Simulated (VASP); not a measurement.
# GaN (P1) in VASP: further runs, part 2 of 2

VASP 6.6.1. The steps go on from the part before.

## (5) Relaxation of the atoms, r2SCAN

INCAR reads:

```
SYSTEM = GaN
ALGO = Normal
EDIFF = 1E-6
EDIFFG = -0.02
ENCUT = 520
IBRION = 2
ISIF = 2
ISMEAR = 0
LASPH = .True.
LCHARG = .False.
LMIXTAU = .True.
LREAL = .False.
LWAVE = .False.
METAGGA = R2SCAN
NELM = 60
NSW = 40
PREC = Accurate
SIGMA = 0.05
```

KPOINTS reads:

```
k-points
0
Gamma
  7 7 5
  0 0 0
```

POSCAR reads:

```
GaN
1.0
    0.2887041900     -2.2910067700     -1.9851557000
    0.0010264000      2.3726594400     -2.0668083800
    4.0957797100     -0.2876777900     -0.2897305900
Ga N
2 2
Direct
    0.4999650000      0.4933130000      0.5052870000
    0.0083630000      1.0127940000     -0.0078570000
    0.5191350000      0.5120930000      0.9935100000
    0.9790750000      0.0035080000      0.5064270000
```

Potentials or basis: VASP PAW PBE potentials, release 64 (Ga_d, N).

The run is started by

```
$ cat potpaw_PBE.64/Ga_d/POTCAR potpaw_PBE.64/N/POTCAR > POTCAR
$ mpirun -np 1 vasp_std > vasp.out
```

OUTCAR:

```text
SYSTEM = GaN
   EDIFF = 1E-6
   EDIFFG = -0.02
   ENCUT = 520
   IBRION = 2
   ISIF = 2
   ISMEAR = 0
   LASPH = .True.
   LREAL = .False.
   METAGGA = R2SCAN
   NELM = 60
   NSW = 40
   PREC = Accurate

 ion  position               nearest neighbor table
   1  0.500  0.493  0.505-   4 2.01   3 2.02   4 2.05   3 2.10   4 2.27   2 2.61   2 2.76   2 2.90
                             2 2.91
   2  0.008  0.013  0.992-   3 2.01   4 2.02   3 2.05   4 2.10   3 2.31   1 2.61   1 2.76   1 2.90
                             1 2.91
   3  0.519  0.512  0.994-   2 2.01   1 2.02   2 2.05   1 2.10   2 2.31
   4  0.979  0.004  0.506-   1 2.01   2 2.02   1 2.05   2 2.10   1 2.27

  LATTYP: Found a triclinic cell.
 ALAT       =     3.0451445422
 B/A-ratio  =     1.3516862155
 C/A-ratio  =     1.0333233435
 COS(alpha) =     0.0061412548
 COS(beta)  =     0.1390689485
 COS(gamma) =     0.1928107252

  Lattice vectors:

 A1 = (   0.2887041900,  -2.2910067700,  -1.9851557000)
 A2 = (   4.0957797100,  -0.2876777900,  -0.2897305900)
 A3 = (  -0.0010264000,  -2.3726594400,   2.0668083800)

Analysis of symmetry for initial positions (statically):
=====================================================================
 Subroutine PRICEL returns:
 Original cell was already a primitive cell.

 Routine SETGRP: Setting up the symmetry group for a
 triclinic supercell.

 Subroutine GETGRP returns: Found  1 space group operations
 (whereof  1 operations were pure point group operations)
 out of a pool of  2 trial point group operations.

The static configuration has the point symmetry C_1 .

Analysis of symmetry for dynamics (positions and initial velocities):
=====================================================================
 Subroutine PRICEL returns:
 Original cell was already a primitive cell.

 Routine SETGRP: Setting up the symmetry group for a
 triclinic supercell.

[... 151 lines left out ...]
 Free energy of the ion-electron system (eV)
  ---------------------------------------------------
  ext. energy  EPLUGINS =         0.00000000
  ---------------------------------------------------
  free energy    TOTEN  =       -40.58665131 eV

  energy without entropy =      -40.58599637  energy(sigma->0) =      -40.58632384

------------------------ aborting loop because EDIFF is reached ----------------------------------------

  FORCE on cell =-STRESS in cart. coord.  units (eV):
  Direction    XX          YY          ZZ          XY          YZ          ZX
  --------------------------------------------------------------------------------------
  -------------------------------------------------------------------------------------
  Total        3.4236485     -2.2346538      2.7186572      4.9180393      0.1929133      8.8770237
  in kB      143.1625910    -93.4438275    113.6828186    205.6517339      8.0668240    371.1998172
  external PRESSURE =      54.4671940 kB  Pullay stress =       0.0000000 kB
[... 95 lines left out ...]
  FREE ENERGIE OF THE ION-ELECTRON SYSTEM (eV)
  ---------------------------------------------------
  free  energy   TOTEN  =       -40.6667245007 eV

  energy  without entropy=      -40.6660591392  energy(sigma->0) =      -40.66639182

[... ionic steps 4 to 34 ...]

--------------------------------------- Ionic step       35  -------------------------------------------

 number of electron      35.9999993 magnetization

------------------------ aborting loop because EDIFF is reached ----------------------------------------
[... 71 lines left out ...]
--------------------------------------- Ionic step       37  -------------------------------------------

 number of electron      35.9999993 magnetization

 Free energy of the ion-electron system (eV)
  ---------------------------------------------------
  ext. energy  EPLUGINS =         0.00000000
  ---------------------------------------------------
  free energy    TOTEN  =       -40.85024709 eV

  energy without entropy =      -40.85024706  energy(sigma->0) =      -40.85024707

 E-fermi :   8.4974     XC(G=0): -14.0044

 val. band max:        8.3423463473   @ k =   0.2857   0.1429   0.4000
 cond. band min:       8.6523955935   @ k =  -0.4286   0.4286   0.0000
 fundamental gap:      0.3100492462
 Fermi energy:         8.4973737340

 k-point     1 :       0.0000    0.0000    0.0000
  band No.  band energies     occupation
      1     -10.6488      2.00000
      2      -8.9490      2.00000
      3      -7.2059      2.00000
      4      -7.1968      2.00000
      5      -7.0791      2.00000
      6      -6.9927      2.00000
[... 589 lines left out ...]
     21      17.2921      0.00000
     22      17.6970      0.00000

 [... further k-points ...]

------------------------ aborting loop because EDIFF is reached ----------------------------------------

  FORCE on cell =-STRESS in cart. coord.  units (eV):
  Direction    XX          YY          ZZ          XY          YZ          ZX
  --------------------------------------------------------------------------------------
  -------------------------------------------------------------------------------------
  Total        4.2104409      2.9123512      1.2361110      4.1001014      0.4502935      7.6494191
  in kB      176.0629429    121.7822849     51.6889654    171.4490052     18.8293807    319.8665525
  external PRESSURE =     116.5113978 kB  Pullay stress =       0.0000000 kB
[... 19 lines left out ...]
  FREE ENERGIE OF THE ION-ELECTRON SYSTEM (eV)
  ---------------------------------------------------
  free  energy   TOTEN  =       -40.8502470894 eV

  energy  without entropy=      -40.8502470586  energy(sigma->0) =      -40.85024707

 reached required accuracy - stopping structural energy minimisation
```

Wall time 39 min (1 thread of Intel Xeon 6975P-C (Granite Rapids), shared host); peak memory 0.24 GiB.

Results:

| Item | Value |
| --- | --- |
| Free energy | -40.8502 eV |
| Energy gained by relaxing | 65.9 meV/atom |
| Ionic steps | 37 |
| Pressure after relaxing | 11.7 GPa |
| Largest force after relaxing | 0.015 eV/Å |
| Band gap on the k mesh | 0.31 eV |

Forces in eV/Å, atoms in the order of the input:
```
Ga   0.004 -0.010 -0.010
Ga  -0.005  0.005  0.003
N    0.005  0.008  0.003
N   -0.004 -0.003  0.003
```

Stress tensor (GPa, compression positive):
```
17.61 17.14 31.99
17.14 12.18  1.88
31.99  1.88  5.17
```

Step by step:
| step | energy change (eV) | largest force (eV/Å) | pressure (GPa) |
| --- | --- | --- | --- |
| 1 | 0.0000 | 1.1937 | 5.45 |
| 2 | -0.0750 | 0.4724 | 5.23 |
| 3 | -0.0801 | 0.3586 | 4.99 |
| 4 | -0.0926 | 0.4307 | 5.14 |
| 5 | -0.1322 | 0.6297 | 5.88 |
| 6 | -0.1550 | 0.9377 | 9.34 |
| 7 | -0.1622 | 0.6844 | 7.23 |
| 8 | -0.1650 | 0.7258 | 7.82 |
| 9 | -0.1705 | 0.6917 | 8.14 |
| 10 | -0.1757 | 0.6234 | 8.87 |
| 11 | -0.1804 | 0.5393 | 8.75 |
| 12 | -0.1906 | 0.3078 | 8.45 |
| 13 | -0.1946 | 0.2972 | 7.98 |
| 14 | -0.1957 | 0.2185 | 8.09 |
| 15 | -0.1987 | 0.1954 | 8.14 |
| 16 | -0.2049 | 0.1693 | 8.32 |
| 17 | -0.2043 | 0.3201 | 9.05 |
| 18 | -0.2069 | 0.2107 | 8.60 |
| 19 | -0.2112 | 0.2636 | 8.93 |
| 20 | -0.2255 | 0.3691 | 10.06 |
| 21 | -0.2337 | 0.5564 | 13.29 |
| 22 | -0.2367 | 0.3932 | 11.66 |
| 23 | -0.2375 | 0.4445 | 12.11 |
| 24 | -0.2394 | 0.4419 | 12.29 |
| 25 | -0.2426 | 0.4266 | 12.95 |
| 26 | -0.2453 | 0.3808 | 12.81 |
| 27 | -0.2519 | 0.2526 | 12.39 |
| 28 | -0.2591 | 0.2045 | 11.67 |
| 29 | -0.2600 | 0.2327 | 11.37 |
| 30 | -0.2619 | 0.1468 | 11.41 |
| 31 | -0.2630 | 0.0665 | 11.48 |
| 32 | -0.2630 | 0.0682 | 11.49 |
| 33 | -0.2634 | 0.0460 | 11.55 |
| 34 | -0.2635 | 0.0277 | 11.61 |
| 35 | -0.2636 | 0.0258 | 11.64 |
| 36 | -0.2636 | 0.0250 | 11.62 |
| 37 | -0.2636 | 0.0149 | 11.65 |

Final structure:
```
CELL_PARAMETERS angstrom
0.28870 -2.29101 -1.98516
0.00103 2.37266 -2.06681
4.09578 -0.28768 -0.28973
ATOMIC_POSITIONS crystal
Ga 0.54504 0.46887 0.50284
Ga 0.95755 0.04197 0.99596
N 0.54441 0.48402 0.00922
N 0.95953 0.02685 0.48935
```

Caveat: the PAW data sets were made with another functional, which shifts forces and pressure a little; an odd mesh through Γ misses points on the zone boundary, where band edges often lie.

## (6) Overview

```tsv
task	level	cell	cutoff (eV)	gap on the mesh (eV)	pressure (GPa)	relaxed volume (Å³/atom)	largest force (eV/Å)
relaxation of cell and atoms	r2SCAN	relaxed from: cell sheared at random, sigma 0.1, atoms nudged by 0.01 Å	600	1.16	0.0	9.41	0.01
relaxation of cell and atoms	SCAN	relaxed from: cell sheared at random, sigma 0.1, atoms nudged by 0.01 Å	600	1.11	0.0	9.36	0.02
relaxation of cell and atoms	r2SCAN+D3(BJ)	relaxed from: cell sheared at random, sigma 0.1, atoms nudged by 0.01 Å	600	1.23	-0.1	9.32	0.01
relaxation of the atoms	r2SCAN	atoms relaxed from: cell sheared at random, sigma 0.1, atoms nudged by 0.01 Å; atoms moved at random, drawn with an rms of 0.05 Å	520	0.31	11.7	-	0.01
```

Alike in all rows: potentials or basis VASP PAW PBE potentials, release 64 (Ga_d, N); no spin polarisation; k mesh 7 × 7 × 5; smearing gaussian 0.05 eV.

Caveats: the PAW data sets were made with another functional, which shifts forces and pressure a little; an odd mesh through Γ misses points on the zone boundary, where band edges often lie.

Absolute energies hang on the potentials; compare differences alone.
